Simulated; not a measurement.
**CaI₂, one cell by several methods**

```xyz
3
Lattice="4.5290 0.0000 0.0000 -2.2645 3.9222 0.0000 0.0000 0.0000 7.2098" Properties=species:S:1:pos:R:3 pbc="T T T"
Ca    0.0000    0.0000    0.0000
I     0.0000    2.6148    1.7614
I     2.2645    1.3074    5.4485
```

Atoms are numbered in the order listed.

Conventional cell: a = 4.529 Å, b = 4.529 Å, c = 7.210 Å, α = 90.00°, β = 90.00°, γ = 120.00°. Ca (atom 1) has 6 I at 3.15 Å as nearest neighbours. I (atom 2) is surrounded by 3 Ca at 3.15 Å.

Structure from Materials Project entry mp-30031 (possibly hypothetical), not relaxed further.

No spin–orbit coupling, which matters for the heavy atoms here.

All numbers are computed: DFT, r2SCAN, PAW with the program's default frozen-core files, scalar-relativistic; DFT, r2SCAN, all-electron LAPW, scalar-relativistic.

For PAW: a Γ-centred 6×6×4 k mesh, Fermi–Dirac smearing of 0.01 eV, cutoff 500 eV, no spin polarisation; the PAW files were made with PBE, and the program remakes their frozen cores for this functional. LAPW targets a basis error of 1 meV/atom. The runs share mesh, smearing and spin set-up. Plane-wave (PAW) pressures include the program's estimate of the Pulay term.

Stress and pressure are positive in compression.

Levels count from the top of the valence band.

PAW results:

```csv
quantity,PAW
pressure (GPa),-0.09
stress xx (GPa),-0.12
stress zz (GPa),-0.04
"force on I2, z (eV/Å)",-0.020
band gap (eV),4.129
highest filled level at A (eV),-0.270
lowest empty level at A (eV),4.944
highest filled level at Γ (eV),0.000
lowest empty level at Γ (eV),4.880
highest filled level at H (eV),-0.677
lowest empty level at H (eV),5.361
```

(1) What does all-electron LAPW give for the same quantities?

## Answers

(1) 
```json
{"quantity": "pressure (GPa)", "LAPW": "-0.09"}
{"quantity": "stress xx (GPa)", "LAPW": "-0.12"}
{"quantity": "stress zz (GPa)", "LAPW": "-0.04"}
{"quantity": "force on I2, z (eV/Å)", "LAPW": "-0.021"}
{"quantity": "band gap (eV)", "LAPW": "4.129"}
{"quantity": "highest filled level at A (eV)", "LAPW": "-0.270"}
{"quantity": "lowest empty level at A (eV)", "LAPW": "4.944"}
{"quantity": "highest filled level at Γ (eV)", "LAPW": "0.000"}
{"quantity": "lowest empty level at Γ (eV)", "LAPW": "4.880"}
{"quantity": "highest filled level at H (eV)", "LAPW": "-0.676"}
{"quantity": "lowest empty level at H (eV)", "LAPW": "5.361"}
```

Of two timed runs behind this (inputs of 3 atoms), the shorter took 30 s of wall time and the longer 36 s, on one thread (processor not recorded). Launch command: `dft run input.yaml --threads 1 --pin off --max-ram 3072MiB --backend cpu --events-out ev --progress --plain --runs-dir out`. The program was a development build.
